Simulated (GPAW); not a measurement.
Write an ASE script for GPAW 26.7.0 that does the following.

```yaml
Task: single point
Functional: r2SCAN
Potentials_or_basis: GPAW PAW data sets (gpaw-data 1.2.1)
Cutoff: 600 eV
Basis: pw
k_mesh: 6 × 6 × 5
Occupations: fermi-dirac, width 0.05 eV
Spin: no spin polarisation
Maxiter: 120
Convergence: default
```

The structure of PbO (Litharge) lies in POSCAR:

```
PbO
1.0
    3.8806294166      0.0000000000      0.0000000000
    0.0000000000      3.8806294166      0.0000000000
    0.0000000000      0.0000000000      4.8726700194
Pb O
2 2
Direct
    0.5000000000      0.0000000000      0.7600000000
    0.0000000000      0.5000000000      0.2400000000
    0.5000000000      0.5000000000      0.0000000000
    0.0000000000      0.0000000000      0.0000000000
```

The cell isn't the ideal one: volume scaled by 0.92.

The input as run:

run.py

```python
from ase.dft.bandgap import bandgap
from ase.io import read, write
from ase.units import GPa
from gpaw import GPAW, PW

atoms = read('POSCAR')

calc = GPAW(mode=PW(600),
            xc='MGGA_X_R2SCAN+MGGA_C_R2SCAN',
            kpts={'size': (6, 6, 5), 'gamma': True},
            occupations={'name': 'fermi-dirac', 'width': 0.05},
            nbands=33,
            maxiter=120,
            txt='gpaw.txt')
atoms.calc = calc
energy = atoms.get_potential_energy()
forces = atoms.get_forces()
stress = atoms.get_stress()
calc.write('gs.gpw')
write('result.traj', atoms)
print(f'Energy: {energy:.6f} eV')
print('Forces (eV/A):')
print(forces.round(4))
print('Stress (GPa):', (stress / GPa).round(3))
print('Fermi level:', round(calc.get_fermi_level(), 4), 'eV')
print(f'Gap: {bandgap(calc)[0]:.4f} eV, direct: {bandgap(calc, direct=True)[0]:.4f} eV')
```

Potentials or basis: GPAW PAW data sets (gpaw-data 1.2.1), pw.

Launch:

```sh
$ OMP_NUM_THREADS=1 python run.py
```

It gave:

| Item | Value |
| --- | --- |
| Pressure | 5.5 GPa |
| Largest force | 0.802 eV/Å |
| Band gap on the k mesh | 1.26 eV, indirect (least direct gap 2.84 eV) |

Caveat: the cutoff is short for stress and forces, so pressures can be off by a GPa or more; the PAW data sets were made with another functional, which shifts forces and pressure a little; spin-orbit coupling is left out, which as a rule narrows the gap of such compounds by several tenths of an eV; an odd mesh through Γ misses points on the zone boundary, where band edges often lie.

Wall time 110 s on 1 thread of Arm Neoverse V2 (shared host), peak memory 0.33 GiB.
